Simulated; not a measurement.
The system is ThP.

```xyz
2
Lattice="0.0000 2.9120 2.9120 2.9120 0.0000 2.9120 2.9120 2.9120 0.0000" Properties=species:S:1:pos:R:3 pbc="T T T"
Th    2.9120    2.9120    2.9120
P     0.0000    0.0000    0.0000
```

| Property | Result |
| --- | --- |
| Program | unnamed code |
| Task | relaxation of cell and atoms |
| Functional | PBE |
| Potentials or basis | built-in PAW |
| Cutoff | 420 eV (not typed: the program's choice for these potentials) |
| k mesh | 8 × 8 × 8 |
| Occupations | fermi-dirac, width 0.05 eV |
| Spin | no spin polarisation |
| Hubbard terms | Th f U = 5 eV |

At the start: volume 24.69 Å³/atom.

Problem. How do energy, volume and symmetry change on relaxing?

Solution. It ends after 4 steps and the volume is 25.76 Å³/atom (+4.3 %); space group Fm-3m (No. 225, to 0.05 Å).

The path:
```tsv
step	energy change (eV)	largest force (eV/Å)	volume (Å³)
1	0.0000	0.0000	49.39
2	-0.0307	0.0000	51.82
3	-0.0314	0.0000	51.52
4	-0.0316	0.0000	51.52
```

Final structure:
```
Th P
1.0
     0.00000    2.95339    2.95339
     2.95339    0.00000    2.95339
     2.95339    2.95339    0.00000
Th P
1 1
Direct
  0.50000 0.50000 0.50000
  0.00000 0.00000 0.00000
```

Caveat: the magnetic or orbital state may not be the lowest; the plane-wave basis is chosen anew once the cell has moved, so the energies of steps on either side of that aren't comparable; U without spin polarisation on a metal has little footing; the U is typed as a test and isn't derived for this compound.

The PBE+U cell relaxation behind this (2 atoms in its input) took 6.7 s on 2 threads of Arm Neoverse V1, with a peak memory of 0.36 GiB. Launch command: `dft run input.yaml --threads 2 --pin off --max-ram 5632MiB --backend cpu --events-out ev --progress --plain --runs-dir out`. The host was shared, so the time is rough. The program was a development build.
